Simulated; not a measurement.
## La₂MgTiO₆: do the settings matter for the field gradients?

This input was run with an electronic-structure code:

```yaml
crystal:
  lattice:
    - [5.5467, 0.0, 0.0]
    - [0.0, 5.5616, 0.0]
    - [-5.5410879536, 0.0, 7.8425979921]
  atoms:
    - { symbol: La, position: [0.7438, 0.0296, 0.7496] }
    - { symbol: La, position: [0.2562, 0.5296, 0.7504] }
    - { symbol: La, position: [0.2562, 0.9704, 0.2504] }
    - { symbol: La, position: [0.7438, 0.4704, 0.2496] }
    - { symbol: Mg, position: [0.0, 0.0, 0.5] }
    - { symbol: Mg, position: [0.0, 0.5, 0.0] }
    - { symbol: Ti, position: [0.5, 0.5, 0.5] }
    - { symbol: Ti, position: [0.5, 0.0, 0.0] }
    - { symbol: O, position: [0.2623, 0.2987, 0.5328] }
    - { symbol: O, position: [0.7377, 0.7987, 0.9672] }
    - { symbol: O, position: [0.7377, 0.7013, 0.4672] }
    - { symbol: O, position: [0.2623, 0.2013, 0.0328] }
    - { symbol: O, position: [0.3345, 0.7621, 0.5552] }
    - { symbol: O, position: [0.6655, 0.2621, 0.9448] }
    - { symbol: O, position: [0.6655, 0.2379, 0.4448] }
    - { symbol: O, position: [0.3345, 0.7379, 0.0552] }
    - { symbol: O, position: [0.8181, 0.4864, 0.7444] }
    - { symbol: O, position: [0.1819, 0.9864, 0.7556] }
    - { symbol: O, position: [0.1819, 0.5136, 0.2556] }
    - { symbol: O, position: [0.8181, 0.0136, 0.2444] }
kpoints:
  mp_grid: { grid: [5, 4, 3] }
scf:
  occupations: { method: cold, width: 0.05 }
hamiltonian:
  xc: pbe
  pseudopotentials: { kind: paw }
  hubbard: { sites: [{ species: La, l: f, u_eff: 6.0 }], double_counting: fll }
output:
  forces: true
  stress: true
  populations: true
  efg:
    quadrupole_moments_barn: { La: 0.206, Mg: 0.1994, Ti: 0.247, O: -0.02558 }
    contact_densities: true
```

It converged. Of its output the block on the nuclei alone is shown, without the SCF iterations, energies, forces and stress (one atom of each set):

```
--- PAW observables at the nuclei: V_zz in 10²¹ V/m², potentials from the cell's mean, atoms counted from 1 ---
  atom   1  La V_zz =   -11.200111   η = 0.7514   by run symmetry: allowed   C_q = -55.7884 MHz
            electrostatic potential = -9876.831637 V   contact ρ = 2247081.067576 e/Å³
  atom   5  Mg V_zz =    -0.719277   η = 0.5104   by run symmetry: allowed   C_q = -3.4680 MHz
            electrostatic potential = -1109.607865 V   contact ρ = 7796.412842 e/Å³
  atom   7  Ti V_zz =    -4.403136   η = 0.5295   by run symmetry: allowed   C_q = -26.2974 MHz
            electrostatic potential = -2531.750157 V   contact ρ = 56793.317044 e/Å³
  atom   9  O  V_zz =    +1.680513   η = 0.6918   by run symmetry: allowed   C_q = -1.0394 MHz
            electrostatic potential = -628.825912 V   contact ρ = 2157.032363 e/Å³
  atom  13  O  V_zz =    +1.420008   η = 0.3942   by run symmetry: allowed   C_q = -0.8783 MHz
            electrostatic potential = -628.900481 V   contact ρ = 2156.903682 e/Å³
  atom  17  O  V_zz =    +1.472188   η = 0.5363   by run symmetry: allowed   C_q = -0.9106 MHz
            electrostatic potential = -628.930065 V   contact ρ = 2156.890825 e/Å³
```

(1) Can these gradients be trusted, and how do they compare with a run on standard settings?

Results:

(1) As results of these settings, within the limits told below. Against the standard input the change is `hamiltonian.hubbard`: not typed → {sites: [{species: La, l: f, u_eff: 6.0}], double_counting: fll}; `scf.occupations.method`: fermi_dirac → cold; `scf.occupations.width`: 0.02 → 0.05. A site carries the number of its first atom; V_zz in 10²¹ V/m².

| site | V_zz standard | η standard | V_zz here | η here |
| --- | --- | --- | --- | --- |
| La | -11.25 | 0.75 | -11.20 | 0.75 |
| Mg | -0.72 | 0.50 | -0.72 | 0.51 |
| Ti | -4.41 | 0.51 | -4.40 | 0.53 |
| O9 | 1.65 | 0.71 | 1.68 | 0.69 |
| O13 | 1.39 | 0.42 | 1.42 | 0.39 |
| O17 | 1.42 | 0.57 | 1.47 | 0.54 |

The largest change of V_zz is on La, from -11.25 to -11.20. In per cent, |V_zz| changes by 0 on La, 0 on Mg, 0 on Ti, +2 to +3 on O (all sites that start above 0.5). SCF iterations: 8 and 10.

On the reference run: At this cell the PBE pressure is 6 GPa, so with PBE the cell would grow if it were relaxed. The largest force is 1.6 eV/Å, so the atoms aren't at the calculated equilibrium and relaxing them would move these values. Without spin–orbit coupling (the program notes it for La) the gradients can shift by some per cent, and by up to a factor of two, as the program warns.

Of two timed runs behind this (inputs of 20 atoms), the shorter took 40 s of wall time and the longer 62 s, on one thread of Intel Xeon Platinum 8488C (Sapphire Rapids). Launch command: `dft run input.yaml --threads 1 --pin off --max-ram 3072MiB --backend cpu --events-out ev --progress --plain --runs-dir out`. The hosts were shared, so the times are rough. The program was a development build.
